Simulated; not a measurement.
Crystal: SnS.

```xyz
2
Lattice="0.0000 2.9000 2.9000 2.9000 0.0000 2.9000 2.9000 2.9000 0.0000" Properties=species:S:1:pos:R:3 pbc="T T T"
Sn    2.9000    2.9000    2.9000
S     0.0000    0.0000    0.0000
```

Measurements of this composition are mostly on another form, of space group No. 62.

Base run:

```yaml
Program: an electronic-structure code
Functional: RPBE
Potentials_or_basis: built-in PAW
Cutoff: "420 eV (not typed: the program's choice for these potentials)"
k_mesh: 8 × 8 × 8
Occupations: fermi-dirac, width 0.05 eV
Spin: no spin polarisation
```

Its results: pressure 3.1 GPa.

Task: The run is repeated on the same cell with these changes: functional from RPBE to PBE; occupations from fermi-dirac, width 0.05 eV to gaussian, width 0.012 eV. What comes out?

Result: Pressure 1.3 GPa.

Caveats: the PAW data sets come from PBE, with cores solved anew for the run's functional, which leaves a small shift of forces and pressure (some runs).

Wall time of the runs with 2 atoms in the input: PBE single point, 0.83 s; RPBE band structure, 2.2 s. They ran on 2 threads of Arm Neoverse V1. This isn't a like-for-like benchmark. The hosts were shared with other jobs. The program was a development build.
